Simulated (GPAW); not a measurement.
A run of GPAW 26.7.0:

run.py

```python
from ase.dft.bandgap import bandgap
from ase.io import read, write
from ase.units import GPa
from gpaw import GPAW, PW

atoms = read('FeCu.xyz')
atoms.set_initial_magnetic_moments([0.6, -3.0])

calc = GPAW(mode=PW(600),
            xc='LDA',
            kpts={'size': (9, 9, 5), 'gamma': True},
            occupations={'name': 'fermi-dirac', 'width': 0.05},
            nbands=21,
            convergence={'density': 1e-05, 'energy': 1e-05},
            maxiter=150,
            txt='gpaw.txt')
atoms.calc = calc
energy = atoms.get_potential_energy()
forces = atoms.get_forces()
stress = atoms.get_stress()
calc.write('gs.gpw')
write('result.traj', atoms)
print(f'Energy: {energy:.6f} eV')
print('Forces (eV/A):')
print(forces.round(4))
print('Stress (GPa):', (stress / GPa).round(3))
print('Moments:', calc.get_magnetic_moments().round(3))
print('Fermi level:', round(calc.get_fermi_level(), 4), 'eV')
print(f'Gap: {bandgap(calc)[0]:.4f} eV, direct: {bandgap(calc, direct=True)[0]:.4f} eV')
```

File FeCu.xyz:

```xyz
2
Lattice="1.4382720000 -1.9879340000 0.0000000000 1.4382720000 1.9879340000 0.0000000000 0.0000000000 0.0000000000 4.1381350000" Properties=species:S:1:pos:R:3 pbc="T T T"
Cu     1.4382720000      0.0000000000      2.0690675000
Fe     0.0000000000      0.0000000000      0.0000000000
```

Potentials or basis: the program's PAW data sets (release 1.2.1) made for this functional, pw.

Launch:

```bash
$ OMP_NUM_THREADS=1 python run.py
```

Hardware: 1 thread of Arm Neoverse V2, with other jobs on the host.

Question: Estimate the wall time of this run.

Answer: Wall time 58 s on 1 thread of Arm Neoverse V2, with other jobs on the host, peak memory 0.18 GiB. Counts: scf iterations 16, plane waves 808, bands 21, k points 75.
